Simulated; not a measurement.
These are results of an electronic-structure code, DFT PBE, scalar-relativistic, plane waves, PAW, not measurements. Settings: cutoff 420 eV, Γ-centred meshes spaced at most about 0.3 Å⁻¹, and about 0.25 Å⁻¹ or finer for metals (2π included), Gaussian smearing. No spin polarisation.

These are static total energies at zero pressure.

Two forms of BiTe were relaxed alike.

A.

```
Bi Te
1.0
     4.68435    0.00000    0.00000
    -2.34218    4.05677    0.00000
     0.00000    0.00000    7.46232
Bi Te
2 2
Direct
  0.00000 0.00000 0.00000
  0.00000 0.00000 0.50000
  0.33333 0.66667 0.25000
  0.66667 0.33333 0.75000
```

B.

```
Bi Te
1.0
     4.48057    0.00000    0.00000
    -2.24029    3.88029    0.00000
     0.00000    0.00000   25.07280
Bi Te
6 6
Direct
  0.00000 0.00000 0.12968
  0.00000 0.00000 0.87032
  0.33333 0.66667 0.29187
  0.66667 0.33333 0.70813
  0.66667 0.33333 0.46666
  0.33333 0.66667 0.53334
  0.33333 0.66667 0.06204
  0.66667 0.33333 0.93796
  0.66667 0.33333 0.21134
  0.33333 0.66667 0.78866
  0.00000 0.00000 0.36058
  0.00000 0.00000 0.63941
```

Problem. Which form is favoured at zero pressure, and by what margin per atom?

Solution. B is lower, by 179 meV/atom. A has the nickel arsenide type, space group P6_3/mmc (No. 194), 35.5 Å³/atom and no gap on its mesh; B has space group P-3m1 (No. 164), 36.3 Å³/atom and no gap. Counting Te atoms around Bi (those within 1.25 times the shortest such distance or 1.15 times the sum of covalent radii; the shortest distance is added where it is long for a bond; a slash parts the counts of unlike sites), A has Bi 6 and B has Bi 3 from 3.7 Å/6. Origin: A, invented; B, reached from a cell as deposited in COD.

Weakly bound directions are ill-defined at this level, which has no dispersion term (P-3m1), and this can change margins and order among such cells. Spin–orbit coupling, which can matter for Bi and Te, is left out. Cells relaxed within their symmetry can be saddle points.
